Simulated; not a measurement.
## Na₂La₂Ti₃O₁₀: O-17 NMR of the central transition

Cell: a structure deposited in the COD, ions relaxed with PBE at fixed cell.

Space group I4/mmm (No. 139); a = 3.8353, c = 28.5737 Å.

| site | Wyckoff | site symmetry | x | y | z |
| --- | --- | --- | --- | --- | --- |
| Na | 4e | 4mm | 0.0000 | 0.0000 | 0.2888 |
| La | 4e | 4mm | 0.0000 | 0.0000 | 0.4245 |
| Ti5 | 2a | 4/mmm | 0.0000 | 0.0000 | 0.0000 |
| Ti6 | 4e | 4mm | 0.0000 | 0.0000 | 0.1490 |
| O8 | 4c | mmm. | 0.0000 | 0.5000 | 0.0000 |
| O10 | 4e | 4mm | 0.0000 | 0.0000 | 0.0677 |
| O12 | 8g | 2mm. | 0.0000 | 0.5000 | 0.1342 |
| O16 | 4e | 4mm | 0.0000 | 0.0000 | 0.2099 |

One atom of each set is listed; the run and its k-mesh use a cell of 17 atoms with edges of 14.54, 14.54, 14.54 Å.

All values are calculated (DFT, PBE, plane waves and PAW, scalar-relativistic, 420 eV cutoff, Γ-centred 9×9×9 k-points, Fermi–Dirac smearing 0.02 eV), not measured.

O-17 has I = 5/2 and Q = -25.58 mb (Pyykkö 2018); at 14.1 T its Larmor frequency is ν₀ = 81.4 MHz. Only the quadrupole interaction is simulated: positions count from each site's isotropic chemical shift, and J coupling is left out, as are shift anisotropy and dipolar coupling, which fast spinning averages.

**Question.** What does the O-17 spectrum (fast magic-angle spinning) show for each site?

**Answer.** 

```
site                                                      first shell  C_Q (MHz)     η  P_Q (MHz)  δ_QIS (ppm)  breadth (kHz)
  O8                  2 Ti at 1.92 Å, angle 180°; also 4 La at 2.89 Å      0.295  0.62      0.313      -0.0886         0.0167
 O10             2 Ti at 1.93–2.32 Å, angle 180°; also 4 La at 2.72 Å      0.560  0.00      0.560       -0.284         0.0495
 O12  2 Ti at 1.96 Å, angle 155°; also 2 La at 2.55 Å, 2 Na at 2.92 Å     -0.951  0.91       1.07        -1.05          0.190
 O16  1 Ti at 1.74 Å, 1 Na at 2.25 Å, angle 180°; also 4 Na at 2.71 Å       1.68  0.00       1.68        -2.56          0.446
```

δ_QIS = −(ν_Q²/30ν₀²)[I(I+1) − 3/4](1 + η²/3) × 10⁶ ppm with ν_Q = 3|C_Q|/[2I(2I−1)]; it falls as 1/B₀² in ppm, and the breadth as 1/B₀ in kHz.

An axis of threefold or higher order runs through O10 and O16, so V_zz lies along it and η is zero. At O8 V_zz points along the line of its two bonds (within 1°).

The run behind this (17 atoms in its input) took 17 min on one thread of Arm Neoverse V1. Launch command: `dft run input.yaml --threads 1 --pin off --max-ram 3072MiB --backend cpu --events-out ev --progress --plain --runs-dir out`. The host was shared, and the program was a development build.
